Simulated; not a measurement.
TiS:

```
Ti S
1.0
     3.26717    0.00000    0.00000
    -1.63359    2.82945    0.00000
     0.00000    0.00000    3.21706
Ti S
1 1
Direct
  0.66667 0.33333 0.00000
  0.00000 0.00000 0.50000
```

The cell comes from a database or a generator and needn't be the stable form of this composition.

A run of the program on this cell left the log below. Logs are shortened: lines on timing, memory, paths and dates and some standing lists are left out, and cuts for length are marked.

```text
Warning: RAYON_NUM_THREADS=2 ignored (pool sized by the plan → 2); use --threads N
Engine: dft, aarch64-unknown-linux-gnu
Pseudopotentials: kind: paw
Pseudopotential: Ti, paw, valence charge 12, recommended cutoff 420 eV (normal), Ti.paw
Pseudopotential: S, paw, valence charge 6, recommended cutoff 420 eV (normal), S.paw
Functional definition: PBEsol
  exchange = pbesol_x
  correlation = pbesol_c
Crystal: 2 atoms, lattice volume = 29.740 Å³
Basis set: ecut = 420 eV, 611 PW (Γ), exchange–correlation on 48×48×48 points (8 copies of the dense FFT grid, shifted against one another)
Bands: 13, of which v1, the nominal top of the filled ones, is band 9 counted from 1 (8 counted from 0)
Symmetry: 12 space group operations
Space group: P-6m2 (ITA 187), of the structure as read, at distance tolerance 3.1e-5 Å
k-points: 60 of 648 (time reversal used)
Non-local potential: Ti, projectors of the file, l = 0: 3, l = 1: 2, l = 2: 3, l = 3: 1
Non-local potential: S, projectors of the file, l = 0: 2, l = 1: 2, l = 2: 2
PAW form: soft (Blöchl's): semilocal exchange-correlation on the pseudo side does not see the compensation charge
PAW frozen core: Ti, regenerated for the run's functional, and the local potential with it (the file was generated under x = pbe(κ = 0.804, μ = 0.2195149727645171), c = pbe(β = 0.06672455060314922))
PAW frozen core: S, regenerated for the run's functional, and the local potential with it (the file was generated under x = pbe(κ = 0.804, μ = 0.2195149727645171), c = pbe(β = 0.06672455060314922))
PAW one-centre angular grid: Ti, 590 points (default); XC on 64 Gauss nodes
PAW one-centre angular grid: S, 110 points (default); XC on 64 Gauss nodes
Initial density: superposition of atomic densities (neutral atoms: chi_scale 0, normalization atom), corrected by the library's trained network
Initial wavefunctions: pseudopotential atomic-orbital guess
Functional: x = pbesol(κ = 0.804, μ = 0.12345679012345678), c = pbesol(β = 0.046)
SCF iter   1: F=—  HF=-3362.069482 eV  |F-HF|=—  |Δ(HF+E_count)|=         —  Δρ=9.57e-3  dr2=2.41e-2  ethr=1.77e-3  ⟨swp⟩=5.0  Hψ=4221  notcnv=0
preconditioner: auto → none  [metal: Δε(μ)=0.107 eV  Ē_g=8.090 eV  σ=0.050 eV  W_gap=0.49  n_scr=8 (ndim 8)  ℏωp=21.5 eV  f_vac=0.000  D(μ)=0.28/eV (n_scr^D=0)  sad-step TF]
SCF iter   2: F=—  HF=-3362.063391 eV  |F-HF|=—  |Δ(HF+E_count)|=   6.09e-3  Δρ=4.78e-3  dr2=6.41e-3  ethr=1.34e-4  ⟨swp⟩=2.0  Hψ=1496  notcnv=0
[... 77 lines left out ...]
SCF converged after 6 iterations
Free energy (F): -3361.764212 eV
Harris-Foulkes:  -3361.764212 eV  (|F-HF|=0.00e0)
Internal energy: -3361.760532 eV  (E = F + TS)
E sigma→0 (E₀):  -3361.762372 eV
Entropy (-TS):   -0.003680 eV (-1.840 meV/atom)
Fermi energy:    16.597122 eV
--- Per-component energies (eV) ---
  E_band       = -75.650091
  E_kinetic    = 393.852390
  E_local      = -809.845279  (includes V_loc(G=0)·N_el)
  E_nonlocal   = 37.543569
  E_hartree    = 348.453209
  E_xc         = -198.991900
  E_vxc        = -217.111556  (∫ρ·V_xc dr)
  E_paw        = -1607.789746  (= ΣΔE_a)
  E_vpaw       = -176.995755  (= ΣTr[D̂ρ^β])
  E_aug_tail   = 0.000124  (compensation charges beyond the density's cutoff)
  E_ewald      = -1525.184233
  E_core_change = 0.201334  (= ΣΔE_core)
  E_smearing   = -0.003680  (= −TS)
  E_closure    = -0.000000  (closes the sum)
  Σ components = -3361.764212   (vs F -3361.764212, Δ=0.00e0)
--- Forces (eV/Å), atoms counted from 1 ---
  atom   1  Ti    -0.00000000     0.00000000     0.00000000
  atom   2  S     -0.00000000     0.00000000     0.00000000
  max |Σ_I F_I| component: 2.50e-16 eV/Å
--- Stress (GPa, compression-positive) ---
       30.013735      -0.000000       0.000000
       -0.000000      30.013735      -0.000000
        0.000000      -0.000000      30.008735
  P = ⅓ Tr σ = 30.0121 GPa (300.121 kbar)
--- Band table (eV; the first three rows and the last of 60) ---
  k-point 0: bands = ["-39.9226", "-16.4134", "-16.1274", "-16.1274", "-0.1558", "13.4811", "13.4811", "13.7540", "13.7575", "18.2727", "18.2727", "20.0799", "20.0799"]
  k-point 1: bands = ["-39.9185", "-16.4665", "-16.1232", "-16.1232", "0.0656", "11.9566", "13.5863", "13.5863", "15.2970", "17.6499", "17.6499", "20.4202", "20.4202"]
  k-point 2: bands = ["-39.9084", "-16.5924", "-16.1132", "-16.1132", "0.6588", "10.0778", "13.8388", "13.8388", "16.7135", "16.8378", "16.8378", "20.2351", "20.2351"]
  k-point 59: bands = ["-39.8316", "-16.6094", "-16.4114", "-16.3617", "2.8632", "9.0970", "10.0174", "11.5572", "16.3418", "19.3329", "20.0489", "20.9945", "21.7730"]
--- Relaxed structure (5 steps of the walk, 5 accepted, 1 SCFs on fresh bases) ---
  F+E_penalty+E_count = -3361.76421194 eV   max|allowed force component| = 3.007e-17 eV/Å   (the final SCF, on the basis selected at the relaxed cell)
  cell:  # Å, volume = 24.7985 Å³
    - [3.043374792068228, 2.689009366755431e-11, 6.498610688657168e-18]
    - [-1.5216873960574016, 2.6356398831548242, -3.2493053443783094e-18]
    - [6.398941350856575e-18, 1.6165128802701934e-33, 3.0916064967366457]
  atoms:
    - { symbol: Ti, position: [0.6666666666666665, 0.33333333333333326, -3.851859888774472e-34] }
    - { symbol: S, position: [-2.775557561562891e-17, -9.075629415355166e-34, 0.49999999999999994] }
```

Q: Write the input and the command behind it.

A: Relaxation of cell and atoms with PBEsol, no spin polarisation. The files as run (others can give the same):

input.yaml
```yaml
crystal:
  lattice:
    - [3.2671707815, 0.0, 0.0]
    - [-1.6335853908, 2.8294528953, 0.0]
    - [0.0, 0.0, 3.21706211]
  atoms:
    - { symbol: Ti, position: [0.6666666667, 0.3333333333, 0.0] }
    - { symbol: S, position: [0.0, 0.0, 0.5] }
hamiltonian:
  xc: pbesol
  pseudopotentials: { kind: paw }
kpoints:
  mp_grid: { grid: [9, 9, 8] }
scf:
  occupations: { method: fermi_dirac, width: 0.05 }
output:
  forces: true
  stress: true
  eigenvalues: true
  write_density: true
  write_potential: true
  elf: true
  volumetric_format: npy
relax:
  f_tol: 0.01
  max_steps: 40
  cell: { stress_tol: 0.05, p_target: 30.0 }
```

Potentials or basis: built-in PAW.
Launch:
```sh
$ dft run input.yaml --threads 2 --pin off --max-ram 5632MiB --backend cpu --events-out ev --progress --plain --runs-dir out
```

Caveat: the volume moved by over 15 %; the plane-wave basis is chosen anew once the cell has moved, so the energies of steps on either side of that aren't comparable; the PAW data sets come from PBE, with cores solved anew for the run's functional, which leaves a small shift of forces and pressure.

Timing: a run of the PBEsol cell relaxation behind this (2 atoms in its input) needed 6.9 s of wall time on 2 threads of Arm Neoverse V2, with a peak memory of 0.33 GiB. The host was shared, so the time is rough. The program was a development build.
